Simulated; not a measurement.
Density of states of FeBiO₃ (Pm-3m, a = 3.959 Å, b = 3.959 Å, c = 3.959 Å, α = 90.00°, β = 90.00°, γ = 90.00°), in states per eV and primitive cell, averaged over bins of 0.5 eV. Level of theory: DFT PBE+U, scalar-relativistic, plane waves, PAW.

Settings: cutoff 420 eV, Γ-centred mesh 9×9×9 on the computed 5-atom cell, Gaussian smearing of 0.10 eV; U_eff Fe 5.30 eV on the d shells (Löwdin-orthogonalised atomic orbitals); collinear spin from starting moments 4.39 0 0.2 0.2 0.2 μB.

The cell is relaxed at this level. The states (both spins) are summed by tetrahedra on a 14×14×14 mesh at the self-consistent density. Energies are bin centres; the table starts no lower than −8 eV and ends at 6 eV, or lower where the solved bands end.

It is a metal at this level.

```
E − E_F (eV) total O 2p up O 2p down Fe 3d down Bi 6p down Bi 6p up Fe 3d up
       -7.80   0.50     0.11       0.00        0.00        0.00      0.00      0.34
       -7.30   0.47     0.14       0.00        0.00        0.00      0.00      0.26
       -6.80   0.44     0.15       0.13        0.00        0.01      0.00      0.07
       -6.30   1.09     0.22       0.57        0.05        0.10      0.00      0.01
       -5.80   2.41     0.59       1.18        0.14        0.22      0.04      0.04
       -5.30   3.58     0.72       1.88        0.23        0.43      0.07      0.07
       -4.80   4.08     1.48       1.13        0.32        0.15      0.58      0.27
       -4.30   3.12     0.79       1.42        0.27        0.11      0.23      0.13
       -3.80   2.25     0.68       0.95        0.15        0.12      0.13      0.09
       -3.30   2.63     0.96       1.10        0.15        0.09      0.12      0.07
       -2.80   4.91     2.51       1.75        0.13        0.11      0.12      0.09
       -2.30   6.78     3.49       2.75        0.09        0.07      0.04      0.10
       -1.80   2.68     1.39       1.14        0.01        0.01      0.01      0.08
       -1.30   0.82     0.48       0.23        0.00        0.00      0.01      0.08
       -0.80   0.54     0.44       0.00        0.00        0.00      0.00      0.08
       -0.30   0.55     0.43       0.00        0.00        0.01      0.01      0.08
        0.20   0.32     0.08       0.02        0.01        0.09      0.08      0.01
        0.70   1.30     0.09       0.08        0.16        0.44      0.41      0.00
        1.20   3.07     0.13       0.18        1.62        0.49      0.50      0.00
        1.70   5.61     0.14       0.46        3.79        0.64      0.44      0.00
        2.20   3.22     0.33       0.42        1.03        0.50      0.82      0.00
        2.70   4.32     0.51       0.70        0.65        1.05      1.27      0.00
        3.20   2.98     0.27       0.65        0.48        0.85      0.64      0.00
        3.70   0.98     0.02       0.33        0.37        0.19      0.05      0.00
        4.20   0.24     0.00       0.10        0.14        0.00      0.00      0.00
        4.70   0.00     0.00       0.00        0.00        0.00      0.00      0.00
        5.20   0.00     0.00       0.00        0.00        0.00      0.00      0.00
        5.70   0.00     0.00       0.00        0.00        0.00      0.00      0.00
```

The columns after the total are the main Löwdin projections on the occupied valence shells of the potentials; 6 others are left out. The rest of the total lies in those, in shells that are empty in the free atom, which aren't projected, and between the atoms.

The state reached may not be the lowest one. Spin-orbit coupling is left out, which matters for the bands of heavy elements. The cell holds one magnetic atom, so it can only be ferromagnetic; an antiferromagnetic order may lie lower.

Only this magnetic start was tried.

Symmetry holds off the tilts and polar distortions that many cubic perovskites undergo.

Cost: 4 timed runs behind this needed 18 s to 2.5 min of wall time each, on one thread of Intel Xeon Platinum 8259CL (Skylake/Cascade Lake), where recorded. Launch command of the longest: `dft run input.yaml --threads 1 --pin off --max-ram 2560MiB --backend cpu --events-out ev --progress --plain --runs-dir out`. Some hosts were shared, and the program was a development build.
